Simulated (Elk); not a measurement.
Band structure of Al

```
Al
1.0
     0.00000    2.01946    2.01946
     2.01946    0.00000    2.01946
     2.01946    2.01946    0.00000
Al
1
Direct
  0.00000 0.00000 0.00000
```

The conventional cell has a = 4.039 Å, b = 4.039 Å, c = 4.039 Å, α = 90.00°, β = 90.00°, γ = 90.00°. Al (atom 1) has 12 Al at 2.86 Å as nearest neighbours.

The cell is the one relaxed in the Materials Project (mp-134), not relaxed further here; entries there can be hypothetical.

These are results of DFT, PBE, all-electron APW+lo, Dirac cores, scalar-relativistic bands (Elk 11.2.3 with local patches), not measurements.

The runs use a Γ-centred 14×14×14 k mesh, Fermi–Dirac smearing of 0.0816 eV, R·Kmax = 8 on the mean sphere radius, lmax = 10, no spin polarisation; Elk's stock basis has no local orbital for empty d or f shells, so empty levels can lie too high; no run of a second program bears this one out, and levels, gaps and moments can depend on Elk's basis and start.

Points in fractions of the reciprocal vectors of this cell: Γ (0, 0, 0), X (0.5, 0, 0.5), U (0.625, 0.25, 0.625), K (0.375, 0.375, 0.75), L (0.5, 0.5, 0.5), W (0.5, 0.25, 0.75). The path joins them by straight lines in the order Γ–X–U–K–Γ–L–W–X; legs that retrace an earlier one aren't tabulated. Energies are in eV from the Fermi level.

Question: List the levels at K between -8 and 6 eV.

Answer: -1.88, -1.35, -0.38.

Question: List the levels at W between -8 and 6 eV.

Answer: -0.83 (×2), 0.19, 1.13.

Question: List the levels at Γ between -8 and 6 eV.

Answer: none.

Question: What is the band gap?

Answer: none: with an odd electron count and no spin polarisation the bands can't all be full, a metal in this set-up (spin order or a larger cell could open a gap).

Time and hardware: the Elk run behind this needed 11 s (wall time) on one thread (processor not recorded).
